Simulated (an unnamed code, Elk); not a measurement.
# TbAu: Kohn–Sham core eigenvalues

```xyz
2
Lattice="3.5760 0.0000 0.0000 0.0000 3.5760 0.0000 0.0000 0.0000 3.5760" Properties=species:S:1:pos:R:3 pbc="T T T"
Tb    1.7880    1.7880    1.7880
Au    0.0000    0.0000    0.0000
```

Atoms are numbered in the order listed.

The conventional cell has a = 3.576 Å, b = 3.576 Å, c = 3.576 Å, α = 90.00°, β = 90.00°, γ = 90.00°. Tb (atom 1) is surrounded by 8 Au at 3.10 Å. Au (atom 2) has 8 Tb at 3.10 Å as nearest neighbours.

The cell is COD entry 1510310, as deposited and not checked against the literature; nothing was relaxed.

Where the f shell is localised, expect the real compound to differ from this run without U.

Runs of this kind can end on a higher state of the open shell or of the magnetic order, so this needn't be the ground state of the method.

Computed with DFT, PBE, all-electron APW+lo, Dirac cores, scalar-relativistic bands in Elk 11.2.3 with local patches.

The runs use a Γ-centred 8×8×8 k mesh, Fermi–Dirac smearing of 0.0272 eV, R·Kmax = 8 on the mean sphere radius, lmax = 10, spin-polarised from start moments Tb1 up, ending with a cell moment of 5.82 μB; the unnamed code's LAPW agrees with Elk's plain run of this crystal in finding no gap and within 0.2 μB a magnetic atom in the moment (where the two part, Elk's levels and gaps are left out).

Levels are Kohn–Sham eigenvalues in eV below the Fermi level. Cores are solved by the Dirac equation on point nuclei, without Breit or QED terms; the bands are scalar-relativistic. These are initial-state values: measured binding energies are usually larger (except deep s levels of the heaviest atoms), while splittings and shifts carry over better.

Au2 (sphere radius 2.70 bohr, 78.09 e inside): 1s 80656.3, 2s 14218.4, 2p1/2 13632.4, 2p3/2 11796.4, 3s 3354.5, 3p1/2 3091.5, 3p3/2 2686.3, 3d3/2 2250.7, 3d5/2 2163.7, 4s 726.80, 4p1/2 614.70, 4p3/2 517.52, 4d3/2 334.37, 4d5/2 316.28, 5s 106.18

(1) List the core levels of Tb1.

(2) What are the spin–orbit splittings of the core shells of Au2?

Results:

(1) 1s 51805.5, 2s 8582.9, 2p1/2 8155.5, 2p3/2 7408.9, 3s 1903.78, 3p1/2 1718.13, 3p3/2 1564.00, 3d3/2 1244.49, 3d5/2 1210.87, 4s 376.77, 4p1/2 304.01, 4p3/2 269.62, 4d3/2 149.85, 4d5/2 143.62.

(2) 2p 1836.0 eV, 3p 405.2 eV, 3d 87.0 eV, 4p 97.2 eV, 4d 18.1 eV.

Wall-clock times with 2 atoms in the input: unnamed code, 4 min on one thread (processor not recorded). Some hosts were shared, so the times are rough. The unnamed code was a development build.
